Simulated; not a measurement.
Runs of the program on NiO2. It takes space group P-3m1 (No. 164, trigonal). The conventional cell has a = 2.799 Å, b = 2.799 Å, c = 4.618 Å, α = 90.00°, β = 90.00°, γ = 120.00°. Ni (site symmetry -3m) is surrounded by 6 O at 1.88 Å. Around O (site symmetry 3m) lie 3 Ni at 1.88 Å. The cell comes from a database or a generator and needn't be the stable form of this composition.

```tsv
task	level	potentials or basis	spin	U	cutoff (eV)	smearing	driver	hubbard projectors	double counting	gap on the mesh (eV)	pressure (GPa)	moment (μB)	largest force (eV/Å)
Wannier functions	LDA	built-in PAW	collinear, ferromagnetic start	-	420	methfessel-paxton 0.05 eV	chain	-	-	(a)	-	0.00	-
single point	PBE+U	built-in PAW	collinear, random start	Ni d U = 2 eV	420	gaussian 0.02 eV	chain	all-electron-ortho-atomic	fll (the default)	1.31	3.1	0.00	0.03
single point	PBEsol+U	built-in PAW earlier set	collinear, ferromagnetic start	Ni d U = 6 eV	930	methfessel-paxton 0.05 eV	calculator	all-electron-atomic	fll (the default)	1.36	-4.9	0.00	0.41
single point	PBEsol+U	built-in PAW earlier set	collinear, ferromagnetic start	Ni d U = 6 eV	930	methfessel-paxton 0.05 eV	-	all-electron-atomic	fll (the default)	1.36	-4.9	0.00	0.41
```

Alike in all rows: cell as given; k mesh 11 × 11 × 6.

**Question.** Estimate the missing entries.

**Answer.** (a) 0.81.

Caveats: odd divisions of the mesh miss points on the zone boundary, where band edges often lie, so the gap on the mesh can be too wide; the starting moments weren't kept; the magnetic or orbital state may not be the lowest (some runs); the PAW data sets come from PBE, with cores solved anew for the run's functional, which leaves a small shift of forces and pressure (some runs).

A k mesh can miss the band edges.

Cost: 4 timed runs behind this (inputs of 3 atoms) took 5.3 to 16 s of wall time each, on 2 threads of Intel Xeon 6975P-C (Granite Rapids). Of these: PBE+U single point, 5.3 s; PBEsol+U single point (2 runs), 15 to 16 s each. The times give a sense of scale, and aren't a controlled comparison. The hosts were shared with other jobs. The program was a development build.
